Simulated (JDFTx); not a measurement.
The system is Th.

```
Th
1.0
    -2.05500    2.05500    2.05500
     2.05500   -2.05500    2.05500
     2.05500    2.05500   -2.05500
Th
1
Direct
  0.00000 0.00000 0.00000
```

This isn't the form of Th at room conditions, which is fcc.

Base run:

```yaml
Program: JDFTx 1.7.0 (patched build)
Functional: PBE
Potentials_or_basis: unnamed-code-NC-SR-PBE with smoothed tails
Cutoff: 952 eV
Density_cutoff: 3810 eV
k_mesh: 9 × 9 × 9
Occupations: fermi-dirac, width 0.05 eV
Spin: no spin polarisation
```

Its results: band gap on the k mesh none (metal or under the smearing width); pressure -3.4 GPa.

After a change of settings the same cell gave: band gap on the k mesh none (metal or under the smearing width); pressure 0.2 GPa. Which change was it?
A. functional from PBE to RPBE
B. functional from PBE to BLYP
C. functional from PBE to AM05
D. potentials or basis from unnamed-code-NC-SR-PBE with smoothed tails to unnamed-code-NC-SR-PBE

B.

BLYP binds less tightly than PBE, so the same cell stands under more pressure.

Caveats: spin-orbit coupling is left out, which moves the levels of the heavy elements; the potentials were made for another functional, which shifts forces and pressure (some runs).

Time and hardware: 8 timed runs behind this needed 2.3 to 4.4 min of wall time each (median 3.8 min), on one thread of Arm Neoverse N1 or Arm Neoverse V1. Among them: PBE single point (2 runs), 2.3 to 4 min each; AM05 single point, 3.8 min; RPBE single point, 4 min; BLYP single point, 4.4 min. Each time covers all that its run computed. The hosts were shared, so the times are rough.
